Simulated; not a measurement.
# Ta: energy and pressure over a range of volumes, part 2 of 2

How stiff is Ta, and at what volume does the pressure vanish? The cell is scaled evenly, atoms carried along, and solved with LAPW, PAW and all-electron datasets made for the crystal.

DFT r²SCAN; a Materials Project cell. «Crystal datasets» are all-electron PAW datasets made for this crystal.

### 7 Volume × 1.025, LAPW

This is Ta in the fcc structure; at room conditions it is bcc.

input.yaml

```yaml
crystal:
  lattice:
    - [0.0, 2.1031454766, 2.1031454766]
    - [2.1031454766, 0.0, 2.1031454766]
    - [2.1031454766, 2.1031454766, 0.0]
  atoms:
    - { symbol: Ta, position: [0.0, 0.0, 0.0] }
kpoints:
  mp_grid: { grid: [14, 14, 14] }
scf:
  occupations: { method: fermi_dirac, width: 0.08 }
hamiltonian:
  xc: r2scan
  pseudopotentials: { kind: all_electron, lapw: { basis_error: 0.0005 } }
output:
  forces: true
  stress: true
  eigenvalues: true
```

Command:

```sh
> dft run input.yaml --threads 1 --pin off --max-ram 2048MiB --backend cpu --events-out ev --progress --plain --runs-dir out
```

The program printed, cut to the lines that bear on the results:

```text
LAPW: plane waves up to 8.190 Å⁻¹, error target 5.0e-4 eV per atom; small_component_spin mean_spin; Ta in spheres of 1.487 Å, 37 of its electrons in bands, Dirac shells []
[...]
Pseudopotentials: kind: all_electron
Pseudopotential: Ta, LAPW, valence charge 37, Koelling and Harmon's equation, gaussian nucleus
Functional definition: r2SCAN
[...]
Crystal: 1 atoms, lattice volume = 18.605 Å³
Basis set: ecut = 255.54150625883452 eV, 169 PW (Γ), exchange–correlation at level 3
Bands: 23, of which v1, the nominal top of the filled ones, is band 19 counted from 1 (18 counted from 0)
Symmetry: 48 space group operations
Space group: Fm-3m (ITA 225), of the structure as read, at distance tolerance 2.6e-5 Å
k-points: 104 of 2744
[...]
SCF iter   1: F=—  HF=-424615.380605 eV  |F-HF|=—  |Δ(HF+E_count)|=         —  Δρ=2.70e-2  dr2=8.00e-2  dr2_τ=5.62e-1  ethr=2.15e-4  ⟨swp⟩=2.9  Hψ=15133  notcnv=0
[...]
the basis was enlarged: its passes take 2.5 MiB over the memory plan, 1 of 1 planned eigensolver slots
[...]
SCF iter  10: F=-424615.378563 eV  HF=-424615.378563 eV  |F-HF|=4.66e-10  |Δ(HF+E_count)|=  5.82e-11  Δρ=1.60e-6  dr2=3.47e-10  dr2_τ=7.37e-9  ethr=2.55e-11  ⟨swp⟩=2.0  Hψ=7059  notcnv=0
[...]
SCF converged after 10 iterations
Free energy (F): -424615.378563 eV
[...]
E sigma→0 (E₀):  -424615.367116 eV
Entropy (-TS):   -0.022894 eV (-22.894 meV/atom)
Fermi energy:    24.184689 eV
[...]
--- Forces (eV/Å), atoms counted from 1 ---
  atom   1  Ta    -0.00000000    -0.00000000     0.00000000
[...]
--- Stress (GPa, compression-positive) ---
        0.199770      -0.000000      -0.000000
       -0.000000       0.199770       0.000000
       -0.000000       0.000000       0.199770
  P = ⅓ Tr σ = 0.1998 GPa (1.998 kbar)
--- Band table (eV; the first three rows and the last of 104) ---
[... band rows left out ...]
[...]
```

Run time: 18 s. Hardware: 1 thread, shared host.

In short: pressure 0.20 GPa; no gap.

### 8 Volume × 1.025, PAW

input.yaml, as its differences from that of step 7:

```diff
@@ -13,3 +13,3 @@
   xc: r2scan
-  pseudopotentials: { kind: all_electron, lapw: { basis_error: 0.0005 } }
+  pseudopotentials: { kind: paw }
 output:
@@ -18 +18,2 @@
   eigenvalues: true
+  efg: { contact_densities: true }
```

Command:

```sh
> dft run input.yaml --threads 1 --pin off --max-ram 2048MiB --backend cpu --events-out ev --progress --plain --runs-dir out
```

The program printed, cut to the lines that bear on the results:

```text
Ta: output.efg is read without spin–orbit coupling, which moves field gradients at and beside such atoms by some per cent and up to a factor of two; PAW files take it under magnetization.noncollinear and magnetization.spin_orbit
[...]
[... 3 set-up lines as earlier in the session ...]
[...]
Crystal: 1 atoms, lattice volume = 18.605 Å³
Basis set: ecut = 500 eV, 459 PW (Γ), exchange–correlation on 96×96×96 points (64 copies of the dense FFT grid, shifted against one another)
Bands: 11, of which v1, the nominal top of the filled ones, is band 7 counted from 1 (6 counted from 0)
[... 2 set-up lines as earlier in the session ...]
k-points: 104 of 2744
[...]
SCF converged after 6 iterations
Free energy (F): -9944.086880 eV
[...]
E sigma→0 (E₀):  -9944.075451 eV
Entropy (-TS):   -0.022858 eV (-22.858 meV/atom)
Fermi energy:    18.228030 eV
[...]
--- Forces (eV/Å), atoms counted from 1 ---
  atom   1  Ta    -0.00000000    -0.00000000     0.00000000
[...]
--- Stress (GPa, compression-positive) ---
        0.224012       0.000000      -0.000000
        0.000000       0.224012       0.000000
       -0.000000       0.000000       0.224012
  P = ⅓ Tr σ = 0.2240 GPa (2.240 kbar)
--- PAW observables at the nuclei: V_zz in 10²¹ V/m², potentials from the cell's mean, atoms counted from 1 ---
  atom   1  Ta V_zz =    +0.000000   η = 0.0000   by run symmetry: forbidden
            electrostatic potential = -14500.638703 V   contact ρ = 8150789.826073 e/Å³
--- Band table (eV; the first three rows and the last of 104) ---
  k-point 0: bands = ["-51.2029", "-16.5112", "-16.5112", "-16.5112", "9.6379", "18.7207", "18.7207", "18.7207", "22.0127", "22.0127", "30.8320"]
[...]
```

Run time: 5.3 s. Hardware: 1 thread, shared host.

Read from it: pressure 0.22 GPa; no gap.

### 9 Volume × 1.05, LAPW

input.yaml

```yaml
crystal:
  lattice:
    - [0.0, 2.1201070597, 2.1201070597]
    - [2.1201070597, 0.0, 2.1201070597]
    - [2.1201070597, 2.1201070597, 0.0]
  atoms:
    - { symbol: Ta, position: [0.0, 0.0, 0.0] }
kpoints:
  mp_grid: { grid: [14, 14, 14] }
scf:
  occupations: { method: fermi_dirac, width: 0.08 }
hamiltonian:
  xc: r2scan
  pseudopotentials: { kind: all_electron, lapw: { basis_error: 0.0005 } }
output:
  forces: true
  stress: true
  eigenvalues: true
```

Command:

```sh
> dft run input.yaml --threads 1 --pin off --max-ram 2048MiB --backend cpu --events-out ev --progress --plain --runs-dir out
```

The program printed, cut to the lines that bear on the results:

```text
LAPW: plane waves up to 8.104 Å⁻¹, error target 5.0e-4 eV per atom; small_component_spin mean_spin; Ta in spheres of 1.499 Å, 37 of its electrons in bands, Dirac shells []
[...]
[... 3 set-up lines as earlier in the session ...]
[...]
Crystal: 1 atoms, lattice volume = 19.059 Å³
Basis set: ecut = 250.2047254286284 eV, 169 PW (Γ), exchange–correlation at level 3
Bands: 23, of which v1, the nominal top of the filled ones, is band 19 counted from 1 (18 counted from 0)
[... 1 set-up line as earlier in the session ...]
Space group: Fm-3m (ITA 225), of the structure as read, at distance tolerance 2.7e-5 Å
k-points: 104 of 2744
[...]
SCF iter   1: F=—  HF=-424615.380552 eV  |F-HF|=—  |Δ(HF+E_count)|=         —  Δρ=2.69e-2  dr2=8.28e-2  dr2_τ=5.54e-1  ethr=2.22e-4  ⟨swp⟩=2.9  Hψ=15126  notcnv=0
[...]
the basis was enlarged: its passes take 2.5 MiB over the memory plan, 1 of 1 planned eigensolver slots
[...]
SCF iter   9: F=-424615.372569 eV  HF=-424615.372569 eV  |F-HF|=2.39e-9  |Δ(HF+E_count)|=   3.73e-9  Δρ=7.86e-6  dr2=1.18e-8  dr2_τ=3.40e-8  ethr=3.32e-10  ⟨swp⟩=2.0  Hψ=7062  notcnv=0
[...]
SCF converged after 9 iterations
Free energy (F): -424615.372569 eV
[...]
E sigma→0 (E₀):  -424615.360832 eV
Entropy (-TS):   -0.023474 eV (-23.474 meV/atom)
Fermi energy:    23.543131 eV
[...]
--- Forces (eV/Å), atoms counted from 1 ---
  atom   1  Ta    -0.00000000     0.00000000     0.00000000
[...]
--- Stress (GPa, compression-positive) ---
       -4.344550       0.000000      -0.000000
        0.000000      -4.344550      -0.000000
       -0.000000      -0.000000      -4.344550
  P = ⅓ Tr σ = -4.3445 GPa (-43.445 kbar)
--- Band table (eV; the first three rows and the last of 104) ---
[... band rows left out ...]
[...]
```

It took 17 s on 1 thread, shared host.

This run gives: pressure -4.34 GPa; no gap.

### 10 Volume × 1.05, PAW

input.yaml, as its differences from that of step 9:

```diff
@@ -13,3 +13,3 @@
   xc: r2scan
-  pseudopotentials: { kind: all_electron, lapw: { basis_error: 0.0005 } }
+  pseudopotentials: { kind: paw }
 output:
@@ -18 +18,2 @@
   eigenvalues: true
+  efg: { contact_densities: true }
```

Command:

```sh
> dft run input.yaml --threads 1 --pin off --max-ram 2048MiB --backend cpu --events-out ev --progress --plain --runs-dir out
```

The program printed, cut to the lines that bear on the results:

```text
Ta: output.efg is read without spin–orbit coupling, which moves field gradients at and beside such atoms by some per cent and up to a factor of two; PAW files take it under magnetization.noncollinear and magnetization.spin_orbit
[...]
[... 3 set-up lines as earlier in the session ...]
[...]
Crystal: 1 atoms, lattice volume = 19.059 Å³
Basis set: ecut = 500 eV, 531 PW (Γ), exchange–correlation on 96×96×96 points (64 copies of the dense FFT grid, shifted against one another)
Bands: 11, of which v1, the nominal top of the filled ones, is band 7 counted from 1 (6 counted from 0)
[... 2 set-up lines as earlier in the session ...]
k-points: 104 of 2744
[...]
SCF converged after 6 iterations
Free energy (F): -9944.080895 eV
[...]
E sigma→0 (E₀):  -9944.069174 eV
Entropy (-TS):   -0.023441 eV (-23.441 meV/atom)
Fermi energy:    17.727736 eV
[...]
--- Forces (eV/Å), atoms counted from 1 ---
  atom   1  Ta    -0.00000000     0.00000000     0.00000000
[...]
--- Stress (GPa, compression-positive) ---
       -4.367039       0.000000      -0.000000
       -0.000000      -4.367039       0.000000
        0.000000      -0.000000      -4.367039
  P = ⅓ Tr σ = -4.3670 GPa (-43.670 kbar)
--- PAW observables at the nuclei: V_zz in 10²¹ V/m², potentials from the cell's mean, atoms counted from 1 ---
  atom   1  Ta V_zz =    -0.000000   η = 0.0000   by run symmetry: forbidden
            electrostatic potential = -14499.869205 V   contact ρ = 8150783.884264 e/Å³
--- Band table (eV; the first three rows and the last of 104) ---
  k-point 0: bands = ["-51.7681", "-17.1023", "-17.1023", "-17.1023", "9.2411", "18.2288", "18.2288", "18.2288", "21.4215", "21.4215", "30.2804"]
[...]
```

It took 5.3 s on 1 thread, shared host.

In short: pressure -4.37 GPa; no gap.

### 11 Volume × 1.05, crystal datasets

input.yaml, as its differences from that of step 10:

```diff
@@ -13,3 +13,3 @@
   xc: r2scan
-  pseudopotentials: { kind: paw }
+  pseudopotentials: { kind: all_electron, datasets: crystal }
 output:
```

Command:

```sh
> dft run input.yaml --threads 1 --pin off --max-ram 2048MiB --backend cpu --events-out ev --progress --plain --runs-dir out
```

The program printed, cut to the lines that bear on the results:

```text
[...]
Ta: output.efg is read without spin–orbit coupling, which moves field gradients at and beside such atoms by some per cent and up to a factor of two; PAW files take it under magnetization.noncollinear and magnetization.spin_orbit
[...]
[... 3 set-up lines as earlier in the session ...]
[...]
Crystal: 1 atoms, lattice volume = 19.059 Å³
Basis set: ecut = 440 eV, 411 PW (Γ), exchange–correlation on 90×90×90 points (27 copies of the dense FFT grid, shifted against one another)
Bands: 18, of which v1, the nominal top of the filled ones, is band 14 counted from 1 (13 counted from 0)
[... 2 set-up lines as earlier in the session ...]
k-points: 104 of 2744
[...]
Fermi energy:    23.543335 eV
[...]
  The terms above E_closure are by the made datasets' own strengths, without shells solved beside the bands.
--- Forces (eV/Å), atoms counted from 1 ---
  atom   1  Ta     0.00000000     0.00000000    -0.00000000
[...]
--- Stress (GPa, compression-positive) ---
       -4.330488      -0.000000       0.000000
        0.000000      -4.330488      -0.000000
        0.000000       0.000000      -4.330488
  P = ⅓ Tr σ = -4.3305 GPa (-43.305 kbar)
--- PAW observables at the nuclei: V_zz in 10²¹ V/m², potentials from the cell's mean, atoms counted from 1 ---
  atom   1  Ta V_zz =    -0.000000   η = 0.0000   by run symmetry: forbidden
            electrostatic potential = -14499.915482 V   contact ρ = 8134411.879560 e/Å³
--- Band table (eV; the first three rows and the last of 104) ---
  k-point 0: bands = ["-45.9551", "-11.2828", "-11.2828", "-11.2828", "3.7193", "3.7228", "3.7228", "3.7228", "3.7835", "3.7835", "3.7835", "15.0465", "24.0414", "24.0414", "24.0414", "27.2356"]
[...]
```

Run time: 27 s. Hardware: 1 thread, shared host.

Result: pressure -4.33 GPa; no gap.

### 12 The equation of state

The rows at scale 1 come from earlier runs of the unscaled cell with the same settings.

| method | volume (Å³/atom) | F above the lowest (meV/atom) | pressure (GPa) |
| --- | --- | --- | --- |
| LAPW | 17.244 | 70.4 | 17.34 |
| LAPW | 17.698 | 30.5 | 10.97 |
| LAPW | 18.152 | 7.6 | 5.29 |
| LAPW | 18.605 | 0.0 | 0.20 |
| LAPW | 19.059 | 6.0 | -4.34 |
| PAW | 17.244 | 71.4 | 17.56 |
| PAW | 17.698 | 31.0 | 11.12 |
| PAW | 18.152 | 7.8 | 5.36 |
| PAW | 18.605 | 0.0 | 0.22 |
| PAW | 19.059 | 6.0 | -4.37 |
| crystal datasets | 17.244 | – | 17.34 |
| crystal datasets | 18.152 | – | 5.30 |
| crystal datasets | 19.059 | – | -4.33 |

### 13 Summary of results

This closing draws on all 2 parts.

| quantity | value |
| --- | --- |
| equilibrium volume (LAPW) | 18.624 Å³/atom |
| bulk modulus (LAPW) | 196 GPa |
| its pressure derivative (LAPW) | 3.6 |
| equilibrium volume (PAW) | 18.627 Å³/atom |
| bulk modulus (PAW) | 198 GPa |
| its pressure derivative (PAW) | 3.6 |

In words: By LAPW, the pressure vanishes at 18.62 Å³/atom (+2.6 % from the starting cell) and the bulk modulus there is 196 GPa (Birch-Murnaghan, third order). PAW's volume lies +0.01 % and its modulus +1.0 % from LAPW's. No thermal or zero-point expansion is included. Spin-orbit coupling is left out, though the cell holds Ta; in elements this heavy it can shift bands and gaps by tenths of an eV.
